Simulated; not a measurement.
# Is this TaNi3 structure a true minimum?

It was relaxed at this level from a cell as deposited in COD.

Method: DFT PBE, scalar-relativistic, plane waves, PAW. Cutoff 420 eV; k points 10×8×8 on the computed 8-atom cell (Γ-centred); Gaussian smearing, width 0.10 eV; no spin polarisation.

The cell below (8 atoms, space group Pmmn (No. 59)) is relaxed within its symmetry.

```
Ta Ni
1.0
     4.25061    0.00000    0.00000
     0.00000    5.11613    0.00000
     0.00000    0.00000    4.55240
Ta Ni
2 6
Direct
  0.00000 0.00000 0.84889
  0.50000 0.50000 0.15111
  0.50000 0.00000 0.18017
  0.00000 0.50000 0.81983
  0.00000 0.24955 0.34101
  0.00000 0.75045 0.34101
  0.50000 0.74955 0.65899
  0.50000 0.25045 0.65899
```

For the test it was strained at random (σ = 1.5 % a component), the atoms were moved at random (σ = 0.10 Å), and all was relaxed again on a coarse 6×6×4 mesh (in the run’s order of axes) with 0.20 eV smearing, with no symmetry imposed.

These runs have no spin–orbit coupling, which can matter for Ta. Trial moments died out on the coarse mesh, so the last step has no spin; another magnetic start might hold.

Question: Does it come back?

Answer: It returns, within 1 meV/atom of the unmoved cell on that mesh and with the same symmetry when read at 0.1 Å. No instability shows in this cell; modes of other wave vectors, which need another repeat, aren't tested.

Wall-clock times with 8 atoms in the input, where recorded: PBE single point (2 runs), 2.8 to 7.5 s each; PBE cell relaxation (2 runs), 47 to 58 s each. They ran on 4 threads of Intel Xeon 6975P-C (Granite Rapids). Each time covers all that its run computed. The hosts were shared, so the times are rough. The program was a development build.
